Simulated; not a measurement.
# NaVF3 (Pm-3m): reference runs, part 2 of 2

The steps go on from the part before.

### 3 Single point, PBE, collinear spin, ferromagnetic start (atoms moved at random, drawn with an rms of 0.05 Å)

File input.yaml:

```yaml
crystal:
  lattice:
    - [4.167837, 0.0, 0.0]
    - [0.0, 4.167837, 0.0]
    - [0.0, 0.0, 4.167837]
  atoms:
    - { symbol: V, position: [0.507138, 0.499759, 0.499487], spin: 2.0 }
    - { symbol: Na, position: [0.007253, -0.005507, -0.012347] }
    - { symbol: F, position: [0.494638, 0.504967, -0.000207] }
    - { symbol: F, position: [0.492727, -0.00176, 0.500165] }
    - { symbol: F, position: [0.010327, 0.505008, 0.505832] }
hamiltonian:
  xc: pbe
  pseudopotentials: { kind: paw }
magnetization:
  spin_polarized: true
kpoints:
  mp_grid: { grid: [7, 7, 7] }
scf:
  occupations: { method: fermi_dirac, width: 0.05 }
output:
  forces: true
  stress: true
  eigenvalues: true
```

Potentials or basis: built-in PAW.

On the command line:

```bash
$ dft run input.yaml --threads 2 --pin off --max-ram 5120MiB --backend cpu --events-out ev --progress --plain --runs-dir out
```

What it wrote:

```text
Warning: RAYON_NUM_THREADS=2 ignored (pool sized by the plan → 2); use --threads N
Engine: dft, aarch64-unknown-linux-gnu
Pseudopotentials: kind: paw
Pseudopotential: V, paw, valence charge 13, recommended cutoff 420 eV (normal), V.paw
Pseudopotential: Na, paw, valence charge 9, recommended cutoff 420 eV (normal), Na.paw
Pseudopotential: F, paw, valence charge 7, recommended cutoff 420 eV (normal), F.paw
Functional definition: PBE
  parameter kappa = 0.804
  parameter beta = 0.06672455060314922
  exchange = pbe_x(kappa = kappa, mu = beta*pi^2/3)
  correlation = pbe_c(beta = beta)
Crystal: 5 atoms, lattice volume = 72.399 Å³
Basis set: ecut = 420 eV, 1365 PW (Γ), exchange–correlation on 60×60×60 points (8 copies of the dense FFT grid, shifted against one another)
Bands: 28, of which v1, the nominal top of the filled ones, is band 22 counted from 1 (21 counted from 0)
Symmetry: 1 space group operations
Space group: P1 (ITA 1), of the structure as read, at distance tolerance 4.2e-5 Å
Magnetic group: BNS 1.1 (UNI 1), of the structure as read, at distance tolerance 4.2e-5 Å
k-points: 172 of 343 (time reversal used)
Non-local potential: V, projectors of the file, l = 0: 3, l = 1: 2, l = 2: 3, l = 3: 1
Non-local potential: Na, projectors of the file, l = 0: 3, l = 1: 2, l = 2: 1
Non-local potential: F, projectors of the file, l = 0: 2, l = 1: 2, l = 2: 1
PAW form: soft (Blöchl's): semilocal exchange-correlation on the pseudo side does not see the compensation charge
PAW one-centre angular grid: V, 590 points (default); XC on 64 Gauss nodes
PAW one-centre angular grid: Na, 110 points (default); XC on 64 Gauss nodes
PAW one-centre angular grid: F, 110 points (default); XC on 64 Gauss nodes
Initial density: superposition of atomic densities (chi_scale 0.1, normalization cell, long waves kept (reshape's long-wave potential 0.02 eV rms))
Starting moments: Σ|m| = 2 μB on 1 of 5 sites
Initial wavefunctions: pseudopotential atomic-orbital guess
Functional: x = pbe(κ = 0.804, μ = 0.2195149727645171), c = pbe(β = 0.06672455060314922)
SCF iter   1: F=—  HF=-6833.590852 eV  |F-HF|=—  |Δ(HF+E_count)|=         —  Δρ=1.48e-1 (↑1.48e-1 ↓8.16e-2)  dr2=3.01e1  dr2_m=1.88e0  M=3.000 μB ∫|m|=3.166 μB  β_m=0.30  ethr=3.10e-3  ⟨swp⟩=5.6  Hψ=35419  notcnv=0
Mixer restart at iter 1: flushing history
preconditioner: auto → Kerker (q_TF=auto, 2.501 Å⁻¹)  [metal: Δε(μ)=0.013 eV  Ē_g=11.039 eV  σ=0.050 eV  W_gap=0.07  n_scr=18 (ndim 8)  ℏωp=22.7 eV  f_vac=0.015  D(μ)=2.81/eV (n_scr^D=26)]
spin=Collinear: Kerker preconditioning applied to the charge; magnetization (m = ρ↑ − ρ↓) channel mixes plain (no charge-response kernel on spin).
SCF iter   2: F=—  HF=-6829.901760 eV  |F-HF|=—  |Δ(HF+E_count)|=    3.69e0  Δρ=7.28e-2 (↑7.28e-2 ↓3.11e-2)  dr2=6.87e0  dr2_m=6.65e-1  M=3.000 μB ∫|m|=3.086 μB  β_m=0.41  ethr=3.10e-3  ⟨swp⟩=3.0  Hψ=23047  notcnv=0  defer=379
preconditioner: auto → Resta (q_TF=auto, 2.501 Å⁻¹)  ε∞=7.1  [insulator: Δε(μ)=0.172 eV  Ē_g=8.096 eV  σ=0.050 eV  W_gap=0.64  n_scr=18 (ndim 8)  ℏωp=20.0 eV  f_vac=0.022  D(μ)=0.60/eV (n_scr^D=0)  ε∞_Penn≈7.1]
spin=Collinear: Resta preconditioning applied to the charge; magnetization (m = ρ↑ − ρ↓) channel mixes plain (no charge-response kernel on spin).
SCF iter   3: F=—  HF=-6828.396022 eV  |F-HF|=—  |Δ(HF+E_count)|=    1.51e0  Δρ=2.42e-2 (↑2.42e-2 ↓1.33e-2)  dr2=1.10e0  dr2_m=6.00e-2  M=3.000 μB ∫|m|=3.053 μB  β_m=0.60  ethr=3.10e-3  ⟨swp⟩=3.0  Hψ=22600  notcnv=0  defer=325
SCF iter   4: F=—  HF=-6828.011315 eV  |F-HF|=—  |Δ(HF+E_count)|=   3.85e-1  Δρ=1.12e-2 (↑1.12e-2 ↓5.93e-3)  dr2=1.19e-1  dr2_m=1.38e-2  M=2.975 μB ∫|m|=3.017 μB  β_m=0.80  ethr=2.55e-3  ⟨swp⟩=2.7  Hψ=16869  notcnv=0  defer=322
SCF iter   5: F=—  HF=-6828.047065 eV  |F-HF|=—  |Δ(HF+E_count)|=   3.58e-2  Δρ=2.21e-3 (↑2.11e-3 ↓2.21e-3)  dr2=1.19e-2  dr2_m=1.03e-4  M=2.972 μB ∫|m|=3.014 μB  β_m=0.86  ethr=2.78e-4  ⟨swp⟩=2.3  Hψ=20458  notcnv=0  defer=350
SCF iter   6: F=—  HF=-6828.048808 eV  |F-HF|=—  |Δ(HF+E_count)|=   1.74e-3  Δρ=8.06e-4 (↑8.06e-4 ↓6.19e-4)  dr2=1.08e-3  dr2_m=1.22e-4  M=2.976 μB ∫|m|=3.018 μB  β_m=0.93  ethr=2.76e-5  ⟨swp⟩=2.0  Hψ=18470  notcnv=0  defer=350
SCF iter   7: F=—  HF=-6828.049871 eV  |F-HF|=—  |Δ(HF+E_count)|=   1.06e-3  Δρ=4.72e-4 (↑4.72e-4 ↓2.44e-4)  dr2=2.93e-4  dr2_m=1.59e-5  M=2.981 μB ∫|m|=3.022 μB  β_m=0.94  ethr=2.51e-6  ⟨swp⟩=2.0  Hψ=18179  notcnv=0  defer=350
SCF iter   8: F=—  HF=-6828.049982 eV  |F-HF|=—  |Δ(HF+E_count)|=   1.11e-4  Δρ=2.10e-4 (↑2.10e-4 ↓1.31e-4)  dr2=3.36e-5  dr2_m=6.54e-6  M=2.979 μB ∫|m|=3.021 μB  β_m=0.93  ethr=6.81e-7  ⟨swp⟩=2.0  Hψ=16954  notcnv=0  defer=350
SCF iter   9: F=—  HF=-6828.049264 eV  |F-HF|=—  |Δ(HF+E_count)|=   7.18e-4  Δρ=6.17e-5 (↑6.17e-5 ↓5.59e-5)  dr2=7.16e-6  dr2_m=8.80e-8  M=2.980 μB ∫|m|=3.021 μB  β_m=0.84  ethr=7.82e-8  ⟨swp⟩=2.0  Hψ=17028  notcnv=0  defer=350
SCF iter  10: F=—  HF=-6828.049267 eV  |F-HF|=—  |Δ(HF+E_count)|=   3.15e-6  Δρ=3.71e-5 (↑3.71e-5 ↓2.71e-5)  dr2=2.50e-6  dr2_m=1.75e-7  M=2.980 μB ∫|m|=3.021 μB  β_m=0.80  ethr=1.66e-8  ⟨swp⟩=2.0  Hψ=13968  notcnv=0  defer=350
SCF iter  11: F=—  HF=-6828.049268 eV  |F-HF|=—  |Δ(HF+E_count)|=   5.20e-7  Δρ=1.85e-5 (↑1.85e-5 ↓1.32e-5)  dr2=7.05e-7  dr2_m=1.79e-8  M=2.980 μB ∫|m|=3.021 μB  β_m=0.80  ethr=5.82e-9  ⟨swp⟩=2.0  Hψ=13899  notcnv=0  defer=350
SCF iter  12: F=—  HF=-6828.049268 eV  |F-HF|=—  |Δ(HF+E_count)|=   7.68e-8  Δρ=5.24e-6 (↑5.24e-6 ↓4.61e-6)  dr2=5.92e-8  dr2_m=4.76e-10  M=2.980 μB ∫|m|=3.021 μB  β_m=0.87  ethr=1.64e-9  ⟨swp⟩=2.0  Hψ=13403  notcnv=0  defer=350
SCF iter  13: F=-6828.049268 eV  HF=-6828.049268 eV  |F-HF|=7.33e-10  |Δ(HF+E_count)|=   2.03e-8  Δρ=1.32e-6 (↑1.32e-6 ↓9.46e-7)  dr2=3.80e-9  dr2_m=9.39e-11  M=2.980 μB ∫|m|=3.021 μB  ethr=1.38e-10  ⟨swp⟩=5.6  Hψ=34285  notcnv=0
SCF 1 converged in 13 iterations: F = -6828.049268 eV  dr2 = 3.80e-9
SCF converged after 13 iterations
Magnetization: 2.9798 μB (22.9899 up, 20.0101 down)
Absolute magnetization: 3.0237 μB (∫|ρ↑−ρ↓|, with the PAW one-centre terms)
Spin contamination: 0.0042 ħ² per cell (⟨S²⟩ above its minimum at these occupations)
Per-site moments (μB) at R_I (Å): [(2.2015414201705497, 0.8542510711891085), (0.004039994474813946, 1.1808469733295), (0.031439146437017215, 0.8594056925104808), (0.03127424813637759, 0.8573637172402904), (0.03133512728461736, 0.8542510711891085)]
Free energy (F): -6828.049268 eV
Harris-Foulkes:  -6828.049268 eV  (|F-HF|=7.33e-10)
Internal energy: -6828.042159 eV  (E = F + TS)
E sigma→0 (E₀):  -6828.045713 eV
Entropy (-TS):   -0.007109 eV (-1.422 meV/atom)
Fermi energy:    7.314217 eV
--- Per-component energies (eV) ---
  E_band       = -591.668604
  E_kinetic    = 1073.722546
  E_local      = -4547.332633  (includes V_loc(G=0)·N_el)
  E_nonlocal   = 297.376850
  E_hartree    = 1773.324030
  E_xc         = -406.831019
  E_vxc        = -519.395725  (∫ρ·V_xc dr)
  E_paw        = -1982.419166  (= ΣΔE_a)
  E_vpaw       = -442.694911  (= ΣTr[D̂ρ^β])
  E_aug_tail   = 0.006466  (compensation charges beyond the density's cutoff)
  E_ewald      = -3035.889233
  E_smearing   = -0.007109  (= −TS)
  E_closure    = 0.000000  (closes the sum)
  Σ components = -6828.049268   (vs F -6828.049268, Δ=0.00e0)
--- Forces (eV/Å), atoms counted from 1 ---
  atom   1  V      0.01220222    -0.02951178    -0.00025519
  atom   2  Na     0.06912934    -0.03286891    -0.03026615
  atom   3  F      0.05770532    -0.01104644    -0.00258390
  atom   4  F      0.06206215     0.08480371     0.02271006
  atom   5  F     -0.20108017    -0.01145024     0.01035388
  max |Σ_I F_I| component: 7.37e-5 eV/Å
--- Stress (GPa, compression-positive) ---
       -2.416429       0.024513       0.019284
        0.024512      -2.457514       0.001294
        0.019283       0.001294      -2.455871
  P = ⅓ Tr σ = -2.4433 GPa (-24.433 kbar)
--- Band table (eV; the first three rows and the last of 344) ---
  k-point 0 ↑: bands = ["-57.9811", "-47.1376", "-31.9102", "-31.9096", "-31.9095", "-19.0407", "-19.0407", "-19.0403", "-18.4812", "-18.0879", "-18.0876", "-0.5935", "-0.5901", "-0.5857", "0.8015", "0.8054", "0.8088", "0.9151", "0.9221", "0.9234", "6.2194", "6.2246", "6.2269", "6.8454", "8.1122", "8.1136", "14.5102", "14.5149"]
  k-point 1 ↑: bands = ["-57.9810", "-47.1376", "-31.9145", "-31.9101", "-31.9095", "-19.0476", "-19.0405", "-19.0401", "-18.4493", "-18.0873", "-18.0797", "-0.6783", "-0.5597", "-0.5538", "0.7036", "0.7327", "0.7379", "0.7860", "0.8913", "0.8994", "6.2314", "6.3354", "6.3379", "7.1331", "8.1180", "8.3457", "13.4001", "14.6993"]
  k-point 2 ↑: bands = ["-57.9809", "-47.1375", "-31.9256", "-31.9099", "-31.9093", "-19.0619", "-19.0402", "-19.0399", "-18.3789", "-18.0856", "-18.0614", "-0.8952", "-0.4691", "-0.4633", "0.3007", "0.5333", "0.5388", "0.7282", "0.8780", "0.8866", "6.2442", "6.5877", "6.5916", "7.8195", "8.1281", "8.8586", "12.0140", "15.1554"]
  k-point 171 ↓: bands = ["-55.3706", "-47.1355", "-29.3748", "-29.3416", "-29.3413", "-19.0624", "-19.0418", "-19.0392", "-18.2066", "-18.0176", "-17.9624", "-0.9886", "-0.3737", "-0.2839", "-0.0876", "0.1963", "0.6029", "0.8146", "0.9526", "1.0288", "9.3962", "9.4296", "9.7433", "9.7697", "9.8288", "10.2888", "11.5574", "14.6836"]
```

It took 64 s on 2 threads of Arm Neoverse V1, shared host; peak memory 0.81 GiB.

What came out:

- Free energy: -6828.0493 eV
- Pressure: -2.4 GPa
- Largest force: 0.202 eV/Å
- Band gap on the k mesh: none (metal or under the smearing width)
- Net moment: 2.98 μB per cell
- Absolute moment: 3.02 μB per cell
- Site moments: V +2.20; Na +0.00; F +0.03 μB

Forces on the atoms (eV/Å):
```
V    0.012 -0.030  0.000
Na   0.069 -0.033 -0.030
F    0.058 -0.011 -0.003
F    0.062  0.085  0.023
F   -0.201 -0.011  0.010
```

Levels at points of the mesh, in eV from the Fermi level:
Spin up:
```tsv
k point	band 20	band 21	band 22	band 23	band 24	band 25	band 26	band 27
(0.00, 0.00, 0.00)	-6.39	-1.09	-1.09	-1.09	-0.47	0.80	0.80	7.20
```
Spin down:
```tsv
k point	band 17	band 18	band 19	band 20	band 21	band 22	band 23	band 24
(0.00, 0.00, 0.00)	-6.42	-6.35	-6.35	-6.35	-0.27	1.84	1.84	1.85
```

Caveat: the pressure holds a Pulay correction of +0.5 GPa for the finite cutoff; semilocal functionals often make such compounds metallic where correlation or magnetic order opens a gap, which also shifts bond lengths.
